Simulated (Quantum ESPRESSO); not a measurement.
**TiPbO3: phonons with BLYP**

The system is TiPbO3.

```
CELL_PARAMETERS angstrom
3.87955 0.00000 0.00000
0.00000 3.87955 0.00000
0.00000 0.00000 4.28589
ATOMIC_POSITIONS crystal
Pb 0.00000 0.00000 0.12359
Ti 0.50000 0.50000 0.58251
O 0.50000 0.50000 0.99578
O 0.50000 0.00000 0.49416
O 0.00000 0.50000 0.49416
```

The cell is a database's computed one.

```json
{"Program": "Quantum ESPRESSO 7.5", "Task": "phonons", "Functional": "BLYP", "Potentials or basis": "PseudoDojo 0.4.1 SR PBE standard", "Cutoff": "1143 eV", "Density cutoff": "4572 eV", "k mesh": "4 × 4 × 4, shifted", "Occupations": "fermi-dirac, width 0.05 eV", "Spin": "no spin polarisation", "Mixing beta": "0.5", "Most SCF iterations": "120", "SCF threshold": "1e-09 Ry"}
```

| Property | Result |
| --- | --- |
| Pressure after relaxing | 8.0 GPa |
| Electronic dielectric tensor (diagonal) | 6.99, 6.99, 6.29 |
| Born charges (mean of the diagonal) | Pb +3.61; Ti +5.74; O -2.79, -3.28 e |
| Highest phonon frequency at Γ, LO-TO splitting left out | 666 cm⁻¹ |
| Static dielectric tensor (diagonal) | 79.50, 79.50, 23.47 |

Forces in eV/Å, atoms in the order of the input:
```
Pb   0.000  0.000  0.001
Ti   0.000  0.000  0.000
O    0.000  0.000 -0.002
O    0.000  0.000  0.001
O    0.000  0.000  0.001
```

Stress tensor (GPa, compression positive):
```
8.32 0.00 0.00
0.00 8.32 0.00
0.00 0.00 7.45
```

The path:
```
step  energy change (eV)  largest force (eV/Å)  pressure (GPa)
   1              0.0000                0.2660            8.99
   2             -0.0017                0.2170            8.90
   3             -0.0033                0.1716            8.76
   4             -0.0050                0.1098            8.52
   5             -0.0063                0.0249            8.16
   6             -0.0064                0.0071            8.04
   7             -0.0064                0.0037            8.03
   8             -0.0064                0.0023            8.03
```

Final structure:
```
CELL_PARAMETERS angstrom
3.87955 0.00000 0.00000
0.00000 3.87955 0.00000
0.00000 0.00000 4.28589
ATOMIC_POSITIONS crystal
Pb 0.00000 0.00000 0.11452
Ti 0.50000 0.50000 0.58258
O 0.50000 0.50000 0.99791
O 0.50000 0.00000 0.49760
O 0.00000 0.50000 0.49760
```

Levels at points of the mesh, in eV from the valence-band top:
| k point | band 19 | band 20 | band 21 | band 22 | band 23 | band 24 | band 25 | band 26 |
| --- | --- | --- | --- | --- | --- | --- | --- | --- |
| (0.12, 0.12, 0.12) | -1.38 | -1.13 | -0.82 | -0.64 | 2.90 | 3.45 | 3.62 | 5.47 |

Phonon frequencies in cm⁻¹ (negative: imaginary):
```csv
q point,frequencies
"(0.000, 0.000, 0.000)",-6 6 6 101 101 150 212 212 264 278 278 364 509 509 666
```

Electronic dielectric tensor:
```
6.99 0.00 0.00
0.00 6.99 0.00
0.00 0.00 6.29
```

Born effective charge tensors (e):
atom 1, Pb
```
3.69 0.00 0.00
0.00 3.69 0.00
0.00 0.00 3.46
```
atom 2, Ti
```
6.12 0.00 0.00
0.00 6.12 0.00
0.00 0.00 4.97
```
atom 3, O
```
-2.11  0.00  0.00
 0.00 -2.11  0.00
 0.00  0.00 -4.14
```
atom 4, O
```
-2.58  0.00  0.00
 0.00 -5.14  0.00
 0.00  0.00 -2.12
```
atom 5, O
```
-5.14  0.00  0.00
 0.00 -2.58  0.00
 0.00  0.00 -2.12
```

Optical modes at Γ, degenerate ones joined, polar ones without the macroscopic field:
```tsv
cm⁻¹	components	symmetry	active in	IR intensity, summed ((D/Å)²/amu)
100	2	E	IR and Raman	21.99
150	1	A1	IR and Raman	7.27
211	2	E	IR and Raman	91.13
264	1	B1	Raman	0.00
278	2	E	IR and Raman	2.71
364	1	A1	IR and Raman	18.66
509	2	E	IR and Raman	31.41
666	1	A1	IR and Raman	25.17
```

Zone-centre frequencies without and with the macroscopic field along z (cm⁻¹):
```csv
,optical modes in rising order
without,100 100 150 211 211 264 278 278 364 509 509 666
with the field,100 100 197 211 211 264 278 278 453 509 509 789
```

Static dielectric tensor, electrons and zone-centre modes:
```
79.50  0.00  0.00
 0.00 79.50  0.00
 0.00  0.00 23.47
```

It took 23 min on 1 thread of Arm Neoverse V1, on a shared host, peak memory 0.11 GiB.

Caveat: the potentials were made for another functional, which shifts forces and pressure; the cell is more than 3 GPa from zero pressure, which shifts response properties. Spin-orbit coupling is left out, which matters for the levels of Pb.
